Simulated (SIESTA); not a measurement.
# AlRh under changes of volume

One of the cells (13.196 Å³/atom); the others are scaled copies at fixed shape and fractional positions:

```xyz
2
Lattice="2.9773 0.0000 0.0000 0.0000 2.9773 0.0000 0.0000 0.0000 2.9773" Properties=species:S:1:pos:R:3 pbc="T T T"
Rh    1.4887    1.4887    1.4887
Al    0.0000    0.0000    0.0000
```

The cell comes from a database or a generator and needn't be the stable form of this composition.

```yaml
Program: SIESTA 5.4.2
Functional: LDA
Potentials_or_basis: PseudoDojo 0.4 standard (LDA files)
Basis: DZP (energy shift 0.003 Ry; two zetas on semicore shells)
Grid_cutoff: 800 Ry
Energy_shift: 0.003 Ry
k_mesh: 9 × 9 × 9
Occupations: fermi-dirac, width 0.05 eV
Spin: no spin polarisation
```

```tsv
volume (Å³/atom)	energy over the lowest point (meV/atom)	pressure (GPa)
12.404	12.83	9.2
12.668	2.21	3.8
12.932	0.00	-1.0
13.196	?	?
13.460	17.14	-9.0
13.724	34.92	-12.5
13.988	58.13	-15.5
```

Question: What does the run at 13.196 Å³/atom give?

Answer: Energy over the lowest point 5.30 meV/atom; pressure -5.2 GPa.

Worked out: A Birch-Murnaghan fit of order 3 (a polynomial in V^(-2/3)) to the other rows has its minimum at 12.87 Å³/atom with B0 = V·E''(V) = 226 GPa and B' = 4.5. It gives 5.22 meV/atom at 13.196 Å³/atom, against the run's 5.30, and -dE/dV = -5.3 GPa, against -5.2.

Energies are extrapolated to zero smearing.

Caveats: the basis of atomic orbitals isn't converged, which shifts pressures, moduli and gaps.

Cost: 7 timed runs behind this (LDA single point; inputs of 2 atoms) needed 87 s to 1.8 min of wall time each (median 1.7 min), on one thread of Arm Neoverse V2. Launch command of the longest: `siesta AlRh.fdf > AlRh.out 2>&1`. The hosts were shared with other jobs, which can slow a run.
